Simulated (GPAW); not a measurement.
# TiAs (P6_3/mmc) in GPAW: further runs

One crystal, TiAs, is run at these levels: PBEsol; tasks: relaxation of cell and atoms.

Everything below comes from runs of GPAW 26.7.0. Logs are shortened: lines on timing, memory, paths and dates and some standing lists are left out, and cuts for length are marked. The log counts tension as positive stress, the text compression.

## Step 1: The crystal as given

The structure is hexagonal, space group P6_3/mmc (No. 194). The conventional cell has a = 3.680 Å, b = 3.680 Å, c = 6.024 Å, α = 90.00°, β = 90.00°, γ = 120.00°. Around As (site symmetry -6m2) lie 6 Ti at 2.60 Å. Ti (site symmetry -3m) has 6 As at 2.60 Å as nearest neighbours.

The cell is a database's computed one.

## Step 2: Relaxation of cell and atoms, PBEsol

Contents of run.py:

```python
from ase import Atoms
from ase.filters import FrechetCellFilter
from ase.io import write
from ase.optimize import BFGS
from gpaw import GPAW, PW, setup_paths

setup_paths.insert(0, '.')

atoms = Atoms(['As', 'As', 'Ti', 'Ti'],
              cell=[[3.6801875022, 0.0, 0.0],
                    [-1.8400937511, 3.1871358676, 0.0],
                    [0.0, 0.0, 6.02366704]],
              scaled_positions=[[0.3333333333, 0.6666666667, 0.25],
                                [0.6666666667, 0.3333333333, 0.75],
                                [0.0, 0.0, 0.0],
                                [0.0, 0.0, 0.5]],
              pbc=True)

calc = GPAW(mode=PW(600),
            xc='PBEsol',
            kpts={'size': (6, 6, 3), 'gamma': True},
            occupations={'name': 'fermi-dirac', 'width': 0.05},
            nbands=33,
            convergence={'density': 1e-05, 'forces': 0.0001},
            maxiter=150,
            txt='gpaw.txt')
atoms.calc = calc
opt = BFGS(FrechetCellFilter(atoms), trajectory='relax.traj', logfile='-')
done = opt.run(fmax=0.02, steps=60)
calc.write('gs.gpw')
write('result.traj', atoms)
print('Converged:', done)
print('Cell:', atoms.cell.cellpar().round(4))
print('Volume:', round(atoms.get_volume(), 4))
print(atoms.get_scaled_positions().round(5))
```

Potentials or basis: PAW data sets generated in the run's folder for this functional, pw.

Launch:

```sh
gpaw-setup -f PBEsol As Ti
OMP_NUM_THREADS=1 python run.py
```

gpaw.txt:

```text
__  _  _
 | _ |_)|_||  |
 |__||  | ||/\| - 26.7.0

Input parameters:
  mode=PW(ecut=600.0),
  convergence={'density': 1e-05, 'forces': 0.0001},
  kpts=MonkhorstPack(size=(6, 6, 3), gamma=True),
  maxiter=150,
  nbands=33,
  occupations=Occupations(name='fermi-dirac', width=0.05),
  xc=XC(name='PBEsol')

Diagonalizing LCAO Hamiltonian
Converting LCAO to pw mode

            As

       Tis

       Ti

Atoms  # Å, Bohr magnetons
|   | symbol |         x |        y |        z |    initial magnetic moments |
|---|--------|-----------|----------|----------|-----------------------------|
| 0 |     As | -0.000000 | 2.124757 | 1.505917 | ( 0.0000,  0.0000,  0.0000) |
| 1 |     As |  1.840094 | 1.062379 | 4.517750 | ( 0.0000,  0.0000,  0.0000) |
| 2 |     Ti |  0.000000 | 0.000000 | 0.000000 | ( 0.0000,  0.0000,  0.0000) |
| 3 |     Ti |  0.000000 | 0.000000 | 3.011834 | ( 0.0000,  0.0000,  0.0000) |
[... 219 lines left out ...]
Stress tensor  # eV/Ang^3
|        x |        y |        z |
|----------|----------|----------|
| 0.022185 | 0.000000 | 0.000000 |
| 0.000000 | 0.022185 | 0.000000 |
| 0.000000 | 0.000000 | 0.020566 |

Forces  # eV/Ang
|        x |       y |        z |
|----------|---------|----------|
| -0.00000 | 0.00000 | -0.00000 |  # As   0
| -0.00000 | 0.00000 |  0.00000 |  # As   1
|  0.00000 | 0.00000 |  0.00000 |  # Ti   2
|  0.00000 | 0.00000 |  0.00000 |  # Ti   3

Interpolating wave functions to new cell

            As

       Tis

       Ti

Atoms  # Å, Bohr magnetons
|   | symbol |         x |         y |        z |    initial magnetic moments |
|---|--------|-----------|-----------|----------|-----------------------------|
| 0 |     As | -0.000000 |  2.121786 | 1.503964 | ( 0.0000,  0.0000,  0.0000) |
| 1 |     As |  1.837520 |  1.060893 | 4.511893 | ( 0.0000,  0.0000,  0.0000) |
| 2 |     Ti |  0.000000 | -0.000000 | 0.000000 | ( 0.0000,  0.0000,  0.0000) |
| 3 |     Ti |  0.000000 |  0.000000 | 3.007929 | ( 0.0000,  0.0000,  0.0000) |

Unit cell  # Å
| periodic |         x |        y |        z |  lengths |     angles |
|----------|-----------|----------|----------|----------|------------|
|      yes |  3.675041 | 0.000000 | 0.000000 | 3.675041 |  90.000000 |
|      yes | -1.837520 | 3.182679 | 0.000000 | 3.675041 |  90.000000 |
|      yes |  0.000000 | 0.000000 | 6.015857 | 6.015857 | 120.000000 |
[... 202 lines left out ...]
|         24 |        12.802 |     0.000 |
|         25 |        13.918 |     0.000 |
|        ... |               |           |
|         32 |        20.916 |     0.000 |

No gap
No difference between direct/indirect transitions

Stress tensor  # eV/Ang^3
|         x |         y |         z |
|-----------|-----------|-----------|
|  0.019363 |  0.000000 |  0.000000 |
| -0.000000 |  0.019363 | -0.000000 |
|  0.000000 | -0.000000 |  0.017251 |

Forces  # eV/Ang
|        x |        y |        z |
|----------|----------|----------|
|  0.00000 |  0.00000 | -0.00001 |  # As   0
| -0.00000 | -0.00000 |  0.00001 |  # As   1
|  0.00000 | -0.00000 |  0.00000 |  # Ti   2
|  0.00000 |  0.00000 |  0.00000 |  # Ti   3
[... 226 lines left out ...]
|         24 |        13.168 |     0.000 |
|         25 |        14.398 |     0.000 |
|        ... |               |           |
|         32 |        21.488 |     0.000 |

No gap
No difference between direct/indirect transitions

Stress tensor  # eV/Ang^3
|         x |         y |         z |
|-----------|-----------|-----------|
|  0.000997 | -0.000000 |  0.000000 |
| -0.000000 |  0.000997 | -0.000000 |
|  0.000000 | -0.000000 | -0.004171 |

Forces  # eV/Ang
|        x |        y |        z |
|----------|----------|----------|
|  0.00000 | -0.00000 |  0.00002 |  # As   0
| -0.00000 |  0.00000 | -0.00002 |  # As   1
|  0.00000 |  0.00000 |  0.00000 |  # Ti   2
|  0.00000 |  0.00000 |  0.00000 |  # Ti   3
[... 9 lines left out ...]
Atoms  # Å, Bohr magnetons
|   | symbol |         x |        y |        z |    initial magnetic moments |
|---|--------|-----------|----------|----------|-----------------------------|
| 0 |     As | -0.000000 | 2.103821 | 1.493061 | ( 0.0000,  0.0000,  0.0000) |
| 1 |     As |  1.821962 | 1.051910 | 4.479185 | ( 0.0000,  0.0000,  0.0000) |
| 2 |     Ti |  0.000000 | 0.000000 | 0.000000 | ( 0.0000,  0.0000,  0.0000) |
| 3 |     Ti |  0.000000 | 0.000000 | 2.986123 | ( 0.0000,  0.0000,  0.0000) |

Unit cell  # Å
| periodic |         x |        y |         z |  lengths |     angles |
|----------|-----------|----------|-----------|----------|------------|
|      yes |  3.643925 | 0.000000 | -0.000000 | 3.643925 |  90.000000 |
|      yes | -1.821962 | 3.155731 |  0.000000 | 3.643925 |  90.000000 |
|      yes | -0.000000 | 0.000000 |  5.972246 | 5.972246 | 120.000000 |

Number of symmetries: 12
Symmetry operations  # r_c * U_cc + t_c -> r_c
|    | kind |            matrix            |
|----|------|------------------------------|
|  0 |  σ   |  1, 1, 0,  0,-1, 0,  0, 0, 1 |
|  1 |  S6  |  1, 1, 0, -1, 0, 0,  0, 0,-1 |
|  2 |  E   |  1, 0, 0,  0, 1, 0,  0, 0, 1 |
|  3 |  C2  |  1, 0, 0, -1,-1, 0,  0, 0,-1 |
|  4 |  C2  |  0, 1, 0,  1, 0, 0,  0, 0,-1 |
|  5 |  C3  |  0, 1, 0, -1,-1, 0,  0, 0, 1 |
|  6 |  S6  |  0,-1, 0,  1, 1, 0,  0, 0,-1 |
|  7 |  σ   |  0,-1, 0, -1, 0, 0,  0, 0, 1 |
|  8 |  σ   | -1, 0, 0,  1, 1, 0,  0, 0, 1 |
|  9 |  i   | -1, 0, 0,  0,-1, 0,  0, 0,-1 |
| 10 |  C3  | -1,-1, 0,  1, 0, 0,  0, 0, 1 |
| 11 |  C2  | -1,-1, 0,  0, 1, 0,  0, 0,-1 |
[... 184 lines left out ...]
|         24 |        13.159 |     0.000 |
|         25 |        14.384 |     0.000 |
|        ... |               |           |
|         32 |        21.473 |     0.000 |

No gap
No difference between direct/indirect transitions

Stress tensor  # eV/Ang^3
|        x |        y |         z |
|----------|----------|-----------|
| 0.001535 | 0.000000 |  0.000000 |
| 0.000000 | 0.001535 |  0.000000 |
| 0.000000 | 0.000000 | -0.003390 |

Forces  # eV/Ang
|        x |        y |        z |
|----------|----------|----------|
|  0.00000 | -0.00000 |  0.00001 |  # As   0
| -0.00000 |  0.00000 | -0.00001 |  # As   1
|  0.00000 |  0.00000 |  0.00000 |  # Ti   2
|  0.00000 |  0.00000 |  0.00000 |  # Ti   3
[... 9 lines left out ...]
Atoms  # Å, Bohr magnetons
|   | symbol |         x |        y |        z |    initial magnetic moments |
|---|--------|-----------|----------|----------|-----------------------------|
| 0 |     As | -0.000000 | 2.103657 | 1.495164 | ( 0.0000,  0.0000,  0.0000) |
| 1 |     As |  1.821820 | 1.051828 | 4.485490 | ( 0.0000,  0.0000,  0.0000) |
| 2 |     Ti |  0.000000 | 0.000000 | 0.000000 | ( 0.0000,  0.0000,  0.0000) |
| 3 |     Ti | -0.000000 | 0.000000 | 2.990327 | ( 0.0000,  0.0000,  0.0000) |

Unit cell  # Å
| periodic |         x |         y |         z |  lengths |     angles |
|----------|-----------|-----------|-----------|----------|------------|
|      yes |  3.643640 | -0.000000 | -0.000000 | 3.643640 |  90.000000 |
|      yes | -1.821820 |  3.155485 |  0.000000 | 3.643640 |  90.000000 |
|      yes | -0.000000 |  0.000000 |  5.980654 | 5.980654 | 120.000000 |

Number of symmetries: 12
Symmetry operations  # r_c * U_cc + t_c -> r_c
|    | kind |            matrix            |
|----|------|------------------------------|
|  0 |  σ   |  1, 1, 0,  0,-1, 0,  0, 0, 1 |
|  1 |  S6  |  1, 1, 0, -1, 0, 0,  0, 0,-1 |
|  2 |  E   |  1, 0, 0,  0, 1, 0,  0, 0, 1 |
|  3 |  C2  |  1, 0, 0, -1,-1, 0,  0, 0,-1 |
|  4 |  C2  |  0, 1, 0,  1, 0, 0,  0, 0,-1 |
|  5 |  C3  |  0, 1, 0, -1,-1, 0,  0, 0, 1 |
|  6 |  S6  |  0,-1, 0,  1, 1, 0,  0, 0,-1 |
|  7 |  σ   |  0,-1, 0, -1, 0, 0,  0, 0, 1 |
|  8 |  σ   | -1, 0, 0,  1, 1, 0,  0, 0, 1 |
|  9 |  i   | -1, 0, 0,  0,-1, 0,  0, 0,-1 |
| 10 |  C3  | -1,-1, 0,  1, 0, 0,  0, 0, 1 |
| 11 |  C2  | -1,-1, 0,  0, 1, 0,  0, 0,-1 |
[... 184 lines left out ...]
|         24 |        13.152 |     0.000 |
|         25 |        14.359 |     0.000 |
|        ... |               |           |
|         32 |        21.453 |     0.000 |

No gap
No difference between direct/indirect transitions

Stress tensor  # eV/Ang^3
|        x |        y |         z |
|----------|----------|-----------|
| 0.002400 | 0.000000 |  0.000000 |
| 0.000000 | 0.002400 |  0.000000 |
| 0.000000 | 0.000000 | -0.001634 |

Forces  # eV/Ang
|        x |        y |        z |
|----------|----------|----------|
|  0.00000 | -0.00000 | -0.00001 |  # As   0
| -0.00000 |  0.00000 |  0.00001 |  # As   1
| -0.00000 |  0.00000 |  0.00000 |  # Ti   2
| -0.00000 |  0.00000 |  0.00000 |  # Ti   3
[... 233 lines left out ...]
Stress tensor  # eV/Ang^3
|        x |        y |        z |
|----------|----------|----------|
| 0.002747 | 0.000000 | 0.000000 |
| 0.000000 | 0.002747 | 0.000000 |
| 0.000000 | 0.000000 | 0.000293 |

Forces  # eV/Ang
|        x |       y |        z |
|----------|---------|----------|
|  0.00000 | 0.00000 | -0.00003 |  # As   0
| -0.00000 | 0.00000 |  0.00003 |  # As   1
| -0.00000 | 0.00000 |  0.00000 |  # Ti   2
|  0.00000 | 0.00000 |  0.00000 |  # Ti   3

Interpolating wave functions to new cell

            As

       TiAs

       Ti

Atoms  # Å, Bohr magnetons
|   | symbol |         x |        y |        z |    initial magnetic moments |
|---|--------|-----------|----------|----------|-----------------------------|
| 0 |     As | -0.000000 | 2.098533 | 1.502469 | ( 0.0000,  0.0000,  0.0000) |
| 1 |     As |  1.817383 | 1.049266 | 4.507392 | ( 0.0000,  0.0000,  0.0000) |
| 2 |     Ti |  0.000000 | 0.000000 | 0.000000 | ( 0.0000,  0.0000,  0.0000) |
| 3 |     Ti |  0.000000 | 0.000000 | 3.004930 | ( 0.0000,  0.0000,  0.0000) |

Unit cell  # Å
| periodic |         x |         y |         z |  lengths |     angles |
|----------|-----------|-----------|-----------|----------|------------|
|      yes |  3.634765 | -0.000000 | -0.000000 | 3.634765 |  90.000000 |
|      yes | -1.817383 |  3.147799 |  0.000000 | 3.634765 |  90.000000 |
|      yes |  0.000000 |  0.000000 |  6.009861 | 6.009861 | 120.000000 |

Number of symmetries: 12
Symmetry operations  # r_c * U_cc + t_c -> r_c
|    | kind |            matrix            |
|----|------|------------------------------|
|  0 |  σ   |  1, 1, 0,  0,-1, 0,  0, 0, 1 |
|  1 |  S6  |  1, 1, 0, -1, 0, 0,  0, 0,-1 |
|  2 |  E   |  1, 0, 0,  0, 1, 0,  0, 0, 1 |
|  3 |  C2  |  1, 0, 0, -1,-1, 0,  0, 0,-1 |
|  4 |  C2  |  0, 1, 0,  1, 0, 0,  0, 0,-1 |
|  5 |  C3  |  0, 1, 0, -1,-1, 0,  0, 0, 1 |
|  6 |  S6  |  0,-1, 0,  1, 1, 0,  0, 0,-1 |
|  7 |  σ   |  0,-1, 0, -1, 0, 0,  0, 0, 1 |
|  8 |  σ   | -1, 0, 0,  1, 1, 0,  0, 0, 1 |
|  9 |  i   | -1, 0, 0,  0,-1, 0,  0, 0,-1 |
| 10 |  C3  | -1,-1, 0,  1, 0, 0,  0, 0, 1 |
| 11 |  C2  | -1,-1, 0,  0, 1, 0,  0, 0,-1 |
[... 200 lines left out ...]
Forces  # eV/Ang
|        x |        y |        z |
|----------|----------|----------|
| -0.00000 |  0.00000 | -0.00006 |  # As   0
|  0.00000 | -0.00000 |  0.00006 |  # As   1
|  0.00000 |  0.00000 |  0.00000 |  # Ti   2
|  0.00000 |  0.00000 |  0.00000 |  # Ti   3

Interpolating wave functions to new cell

            As

       TiAs

       Ti

Atoms  # Å, Bohr magnetons
|   | symbol |         x |        y |        z |    initial magnetic moments |
|---|--------|-----------|----------|----------|-----------------------------|
| 0 |     As | -0.000000 | 2.095922 | 1.503904 | ( 0.0000,  0.0000,  0.0000) |
| 1 |     As |  1.815122 | 1.047961 | 4.511695 | ( 0.0000,  0.0000,  0.0000) |
| 2 |     Ti |  0.000000 | 0.000000 | 0.000000 | ( 0.0000,  0.0000,  0.0000) |
| 3 |     Ti |  0.000000 | 0.000000 | 3.007799 | ( 0.0000,  0.0000,  0.0000) |
[... 223 lines left out ...]
Forces  # eV/Ang
|        x |        y |        z |
|----------|----------|----------|
|  0.00000 | -0.00000 | -0.00006 |  # As   0
| -0.00000 |  0.00000 |  0.00006 |  # As   1
|  0.00000 |  0.00000 |  0.00000 |  # Ti   2
|  0.00000 |  0.00000 |  0.00000 |  # Ti   3

# Writing to gs.gpw (mode='')
```

Run time: 5.5 min. Hardware: 1 thread of Arm Neoverse N1, shared host; peak memory 0.28 GiB.

What came out:

- Free energy: -28.3987 eV
- Relaxed volume: 17.16 Å³/atom
- Relaxed cell: a = 3.630 Å, b = 3.630 Å, c = 6.016 Å, α = 90.00°, β = 90.00°, γ = 120.00°
- Space group after relaxing (to 0.05 Å): P6_3/mmc (No. 194)
- Energy gained by relaxing: 4.4 meV/atom
- Ionic steps: 8
- Pressure after relaxing: -0.1 GPa
- Band gap on the k mesh: none (metal or under the smearing width)

Step by step:
```
step  energy change (eV)  largest force (eV/Å)  pressure (GPa)  volume (Å³)
   1              0.0000                0.0000           -3.47        70.65
   2             -0.0049                0.0000           -2.99        70.36
   3             -0.0166                0.0000            0.12        68.63
   4             -0.0167                0.0000            0.02        68.68
   5             -0.0172                0.0000           -0.17        68.76
   6             -0.0177                0.0000           -0.31        68.81
   7             -0.0176                0.0001           -0.28        68.76
   8             -0.0175                0.0001           -0.11        68.66
```

Final structure:
```
As Ti
1.0
     3.63024    0.00000    0.00000
    -1.81512    3.14388    0.00000
     0.00000    0.00000    6.01560
As Ti
2 2
Direct
  0.33333 0.66667 0.25000
  0.66667 0.33333 0.75000
  0.00000 0.00000 0.00000
  0.00000 0.00000 0.50000
```

Caveat: the real-space grid changes only in steps as the cell moves.

(Continued in part 2 of 2.)
